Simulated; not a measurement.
# Gradients around a point defect in BeSe with arsenic replacing Se

Defect: arsenic replacing Se, cell charge -1, 54 atoms; a supercell of BeSe (zinc blende type, F-43m) built from a Materials Project structure (computed, not necessarily an observed phase), with all atoms left at the host's positions.

```cif
data_Be27AsSe26
_symmetry_space_group_name_H-M 'F-43m'
_symmetry_Int_Tables_number 216
_cell_length_a 15.5038
_cell_length_b 15.5038
_cell_length_c 15.5038
_cell_angle_alpha 90.000
_cell_angle_beta 90.000
_cell_angle_gamma 90.000
loop_
_atom_site_label
_atom_site_type_symbol
_atom_site_symmetry_multiplicity
_atom_site_Wyckoff_symbol
_atom_site_fract_x
_atom_site_fract_y
_atom_site_fract_z
Be1 Be 4 a 0.0000 0.0000 0.0000
Be2 Be 48 h 0.1667 0.0000 0.1667
Be5 Be 16 e 0.3333 0.8333 0.1667
Be9 Be 16 e 0.6667 0.6667 0.3333
Be15 Be 24 f 0.5000 0.6667 0.5000
As As 4 d 0.2500 0.7500 0.2500
Se29 Se 48 h 0.4167 0.7500 0.4167
Se32 Se 16 e 0.5833 0.5833 0.4167
Se36 Se 16 e 0.9167 0.4167 0.5833
Se42 Se 24 g 0.7500 0.4167 0.7500
```

One atom of each set is listed; the run and its k-mesh use a cell of 54 atoms with edges of 10.96, 10.96, 10.96 Å.

Computed with an electronic-structure code: DFT, PBE, plane waves and PAW, scalar-relativistic, 420 eV cutoff, Γ-centred 2×2×2 k-points, Fermi–Dirac smearing 0.01 eV, cell charge -1.

C_Q = eQV_zz/h, which is 24.18 MHz for Q = 1 b and V_zz = 10²¹ V/m²; η = (V_xx − V_yy)/V_zz.

Moments used: Q(75As) = 311.0 mb; Q(9Be) = 52.88 mb. A dash for C_Q marks nuclei without such a moment.

(1) List the sites by distance from the defect with their parameters.

Results:

(1) The run is not spin-polarised.

```tsv
site	atoms alike	distance (Å)	to the next image (Å)	V_zz (10²¹ V/m²)	η	C_Q (MHz)
As	1	0.00	10.96	0.00	–	0
Be5	4	2.24	9.23	-0.44	0.00	-0.561
Se29	12	3.65	7.31	-3.08	0.18	–
Be2	12	4.29	7.64	0.031	0.93	0.039
Se42	6	5.17	8.17	0.37	0.12	–
Be15	6	5.63	5.63	0.053	0.33	0.067
Se32	4	6.33	6.33	0.83	0.00	–
Se36	4	6.33	6.33	0.77	0.00	–
Be9	4	6.71	6.71	-0.005	0.00	-0.007
Be1	1	6.71	6.71	0.00	–	0
```

In the pure host every site is cubic and has no gradient, so all of these come from the defect and its images; values under about 0.05 can also be numerical noise.

The impurity has 4 Be at 2.24 Å.

The defect repeats with the cell of 54 atoms, so it feels its images. Be15, Se32, Se36, Be9 and Be1 lie about as near to a second image as to the first, so V_zz and η there (zeros too) aren't those beside a lone defect. A uniform background compensates the cell's charge. The neighbours have not yet relaxed around the defect (largest force 0.75 eV/Å), and relaxing can change the values around it severalfold.

Run time: the run behind this (54 atoms in its input) needed 2.1 min on one thread of AMD EPYC 7R43 (Zen 3). Launch command: `dft run input.yaml --threads 1 --pin off --max-ram 3072MiB --backend cpu --events-out ev --progress --plain --runs-dir out`. The machine was shared, so the time is rough. The program was a development build.
